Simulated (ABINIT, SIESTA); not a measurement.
This is a calculation of ZrO2 for SIESTA 5.4.2. Measurements of this composition are mostly on another form, of space group No. 14.

ZrO2.fdf

```
SystemName                      Baddeleyite
SystemLabel                     ZrO2
NumberOfSpecies                 2
NumberOfAtoms                   12
%block ChemicalSpeciesLabel
  1  40 Zr
  2   8 O
%endblock ChemicalSpeciesLabel

LatticeConstant                 1.0 Ang
%block LatticeVectors
     5.2600000000     0.0000000000     0.0000000000
     0.0000000000     5.0680000000     0.0000000000
     0.0000000000     0.0000000000     5.0770000000
%endblock LatticeVectors
AtomicCoordinatesFormat         Fractional
%block AtomicCoordinatesAndAtomicSpecies
     0.5300000000     0.7330000000     0.2500000000  1  Zr
     0.4700000000     0.2670000000     0.7500000000  1  Zr
     0.0300000000     0.2670000000     0.2500000000  1  Zr
     0.9700000000     0.7330000000     0.7500000000  1  Zr
     0.7290000000     0.4630000000     0.5000000000  2  O
     0.2710000000     0.5370000000     0.0000000000  2  O
     0.2290000000     0.5370000000     0.5000000000  2  O
     0.7710000000     0.4630000000     0.0000000000  2  O
     0.8610000000     0.9320000000     0.3940000000  2  O
     0.1390000000     0.0680000000     0.8940000000  2  O
     0.3610000000     0.0680000000     0.3940000000  2  O
     0.6390000000     0.9320000000     0.8940000000  2  O
%endblock AtomicCoordinatesAndAtomicSpecies

%block kgrid.MonkhorstPack
    5   0   0  0.0
    0   5   0  0.0
    0   0   5  0.0
%endblock kgrid.MonkhorstPack
XC.Functional                   GGA
XC.Authors                      PBE
PAO.BasisSize                   DZP
PAO.EnergyShift                 0.003 Ry
Mesh.Cutoff                     800 Ry
OccupationFunction              FD
ElectronicTemperature           0.05 eV
MaxSCFIterations                120
SCF.MustConverge                false
SCF.Mixer.Method                Pulay
SCF.Mixer.Weight                0.25
SCF.Mixer.History               8
SCF.DM.Tolerance                5.0e-05
SCF.H.Tolerance                 1.0e-03 eV
WriteForces                     true
Charge.Mulliken                 end
Charge.Hirshfeld                end
Charge.Voronoi                  end
SaveRho                         true
SaveElectrostaticPotential      true
%block PAO.Basis
  Zr 5
  n=4 0 2
    3.497 0.000
  n=5 0 2
    9.041 0.000
  n=4 1 2
    4.057 0.000
  n=5 1 1
    9.041
  n=4 2 2
    7.356 0.000
%endblock PAO.Basis
```

Potentials or basis: PseudoDojo 0.4 standard (PBE files), converted to PSML, two zetas on semicore shells, DZP (energy shift 0.003 Ry; two zetas on semicore shells).

The run is started by

```sh
$ siesta ZrO2.fdf > ZrO2.out 2>&1
```

Q: Translate it to ABINIT 10.8.3 (patched build). Potentials or basis there: JTH PAW PBE v2.0, cutoff 626 eV.

A: As run (cutoffs and basis follow the program's own potentials, and thresholds, step limits or extra output files can differ):

run.abi

```
pp_dirpath "./"
pseudos "Zr.GGA_PBE-JTH.xml, O.GGA_PBE-JTH.xml"

acell 3*1.0 Angstrom
rprim
     5.2600000000     0.0000000000     0.0000000000
     0.0000000000     5.0680000000     0.0000000000
     0.0000000000     0.0000000000     5.0770000000
ntypat 2
znucl 40 8
natom 12
typat 1 1 1 1 2 2 2 2 2 2 2 2
xred
     0.5300000000     0.7330000000     0.2500000000
     0.4700000000     0.2670000000     0.7500000000
     0.0300000000     0.2670000000     0.2500000000
     0.9700000000     0.7330000000     0.7500000000
     0.7290000000     0.4630000000     0.5000000000
     0.2710000000     0.5370000000     0.0000000000
     0.2290000000     0.5370000000     0.5000000000
     0.7710000000     0.4630000000     0.0000000000
     0.8610000000     0.9320000000     0.3940000000
     0.1390000000     0.0680000000     0.8940000000
     0.3610000000     0.0680000000     0.3940000000
     0.6390000000     0.9320000000     0.8940000000
chkprim 0
chksymtnons 0
tolsym 1.0e-6

ecut 23.0
pawecutdg 45.0
pawxcdev 0

kptopt 1
ngkpt 5 5 5
nshiftk 1
shiftk 0.0 0.0 0.0

ixc 11

nband 58
occopt 3
tsmear 0.00183747

nstep 100
tolvrs 1.0e-9

iomode 3
prtwf 0
prtden 0
prteig 0
prtebands 0
enunit 1
```

Potentials or basis: JTH PAW PBE v2.0.

The run is started by

```sh
$ abinit run.abi > log 2>&1
```

Both were run:

|  | SIESTA | ABINIT |
| --- | --- | --- |
| Pressure | 11.7 GPa | 5.5 GPa |

The two runs disagree by more than potentials and bases usually give (in gap, levels, pressure or energy); the cause wasn't traced.

The cell lies far from this level's equilibrium.

Pressure is positive in compression.

Wall-clock times with 12 atoms in the input: PBE single point in ABINIT, 14 min on one thread of Intel Xeon Platinum 8259CL (Skylake/Cascade Lake). The hosts were shared, so the times are rough.
